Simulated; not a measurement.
Runs of the program on Cu3Pd. It takes space group Pm-3m (No. 221, cubic). The conventional cell has a = 3.690 Å, b = 3.690 Å, c = 3.690 Å, α = 90.00°, β = 90.00°, γ = 90.00°. Around Pd (site symmetry m-3m) lie 12 Cu at 2.61 Å. Cu (site symmetry 4/mmm) has 4 Pd at 2.61 Å and 8 Cu at 2.61 Å as nearest neighbours.

```csv
task,level,cell,k mesh,cutoff (eV),points for each segment of the path,mesh quality,gap on the mesh (eV),pressure (GPa),relaxed volume (Å³/atom)
relaxation of cell and atoms,PBEsol+D3(BJ),relaxed,7 × 7 × 7,420,-,not flagged,none,0.0,11.72
relaxation of cell and atoms,PBEsol+D4,relaxed,7 × 7 × 7,420,-,not flagged,none,0.0,11.96
relaxation of cell and atoms,PBEsol,relaxed,7 × 7 × 7,420,-,not flagged,none,0.0,12.21
band structure,PBEsol,as given,4 × 4 × 4,420,14,coarse,none,(a),-
relaxation of cell and atoms,PBEsol+D3(BJ)-ATM,relaxed,7 × 7 × 7,420,-,not flagged,none,0.0,11.87
band structure,r2SCAN,as given,4 × 4 × 4,500,14,coarse,none,-2.9,-
band structure,LDA,as given,4 × 4 × 4,420,14,coarse,none,(b),-
```

Alike in all rows: potentials or basis built-in PAW; no spin polarisation; smearing fermi-dirac 0.05 eV.

Problem. Fill in the values left out.

Solution. (a) -5.5; (b) -11.4.

Caveats: some runs use coarse meshes; the PAW data sets come from PBE, with cores solved anew for the run's functional, which leaves a small shift of forces and pressure; the plane-wave basis is chosen anew once the cell has moved, so the energies of steps on either side of that aren't comparable (some runs); pairwise dispersion overbinds metals, which lowers pressure and volume (some runs).

A k mesh can miss the band edges, and the runs leave out spin-orbit coupling on Pd.

A gap of «none» marks a metal or a gap under the smearing width.

Timing: 7 timed runs behind this (inputs of 4 atoms) took 3.3 to 11 s of wall time each (median 7.6 s), on 2 threads of AMD EPYC 7R13 (Zen 3). Among them: PBEsol band structure, 3.3 s; LDA band structure, 5.5 s; r2SCAN band structure, 6.5 s; PBEsol cell relaxation, 7.6 s; PBEsol+D4 cell relaxation, 9 s; PBEsol+D3(BJ) cell relaxation, 11 s. The times give a sense of scale, and aren't a controlled comparison. The hosts were shared with other jobs. The program was a development build.
